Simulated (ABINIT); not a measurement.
SnPt: single point with PBE

SnPt:

```xyz
4
Lattice="4.1014 0.0000 0.0000 -2.0507 3.5519 0.0000 0.0000 0.0000 5.4405" Properties=species:S:1:pos:R:3 pbc="T T T"
Pt   -0.0266    0.0179    2.7687
Pt    0.0000    0.0012   -0.0064
Sn    1.9898    1.1461    4.1438
Sn   -0.0228    2.3977    1.3759
```

The cell isn't the ideal one: atoms moved at random, drawn with an rms of 0.05 Å.

```json
{
 "Program": "ABINIT 10.8.3 (patched build)",
 "Task": "single point",
 "Functional": "PBE",
 "Potentials or basis": "JTH PAW PBE v2.0",
 "Cutoff": "599 eV",
 "k mesh": "8 × 8 × 5",
 "Occupations": "fermi-dirac, width 0.05 eV",
 "Spin": "no spin polarisation"
}
```

```json
{"Pressure": "8.0 GPa", "Largest force": "1.018 eV/Å", "Band gap on the k mesh": "none (metal or under the smearing width)"}
```

Forces in eV/Å, atoms in the order of the input:
```
Pt  -0.189 -0.138 -0.751
Pt  -0.392 -0.129  0.931
Sn   0.538  0.495 -0.388
Sn   0.042 -0.229  0.208
```

Stress tensor (GPa, compression positive):
```
 9.24  0.94 -0.13
 0.94  6.37 -0.20
-0.13 -0.20  8.26
```

Levels at points of the mesh, in eV from the Fermi level:
```tsv
k point	band 21	band 22	band 23	band 24	band 25	band 26	band 27	band 28
(0.00, 0.00, 0.00)	-2.04	-1.99	1.17	1.66	1.94	3.81	4.86	5.20
(0.50, 0.00, 0.00)	-2.22	-2.00	-1.96	-1.91	-1.51	1.03	2.68	5.20
(0.00, 0.50, 0.00)	-2.18	-2.07	-2.01	-1.71	-1.50	1.04	2.58	5.14
(0.50, 0.50, 0.00)	-2.21	-2.04	-1.99	-1.80	-1.49	1.04	2.63	5.16
```

Run time: 12 min on 1 thread of Arm Neoverse V2, with other jobs on the host, peak memory 0.44 GiB.

Caveat: the atomic spheres overlap. Spin-orbit coupling is left out, which matters for the levels of Pt.
